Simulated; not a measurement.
A run of the program is set up as follows.

input.yaml

```yaml
crystal:
  lattice:
    - [1.5090029946, 0.8712232851, 5.337054717]
    - [-1.5090029946, 0.8712232851, 5.337054717]
    - [0.0, -1.7424465703, 5.337054717]
  atoms:
    - { symbol: Fe, position: [0.5, 0.5, 0.5], spin: 3.0 }
    - { symbol: Na, position: [0.0, 0.0, 0.0] }
    - { symbol: O, position: [0.23486116, 0.23486116, 0.23486116] }
    - { symbol: O, position: [0.76513884, 0.76513884, 0.76513884] }
hamiltonian:
  xc: pbe
  pseudopotentials: { kind: paw }
  hubbard: { sites: [{ species: Fe, l: d, u_eff: 8.0 }] }
magnetization:
  spin_polarized: true
kpoints:
  mp_grid: { grid: [7, 7, 7] }
scf:
  occupations: { method: fermi_dirac, width: 0.05 }
  n_extra_bands: 10
output:
  forces: true
  stress: true
  eigenvalues: true
  dos: { projected: false, de: 0.05, nscf_kmesh: { grid: [11, 11, 11] } }
```

Potentials or basis: built-in PAW.

Launch:

```bash
$ dft run input.yaml --threads 2 --pin off --max-ram 5632MiB --backend cpu --events-out ev --progress --plain --runs-dir out
```

What does it give for the net moment?

5.00 μB per cell.

Predict the largest force.

0.211 eV/Å.

Estimate the site moments.

Fe +4.05; Na +0.01; O +0.26 μB.

Estimate the band gap on the k mesh.

2.68 eV, indirect (least direct gap 2.86 eV).

Stress tensor (GPa, compression positive):
```
9.20 0.00 0.00
0.00 9.20 0.00
0.00 0.00 6.88
```

Caveat: the magnetic or orbital state may not be the lowest; odd divisions of the mesh miss points on the zone boundary, where band edges often lie, so the gap on the mesh can be too wide; the pressure holds a Pulay correction of +0.6 GPa for the finite cutoff; a cell with one magnetic atom can't hold antiferromagnetic order, which such compounds often take. A k mesh can miss the band edges.

Run time: the run behind this (4 atoms in its input) needed 9.8 s on 2 threads of Arm Neoverse V1, with a peak memory of 0.47 GiB. The host was shared, and the program was a development build.
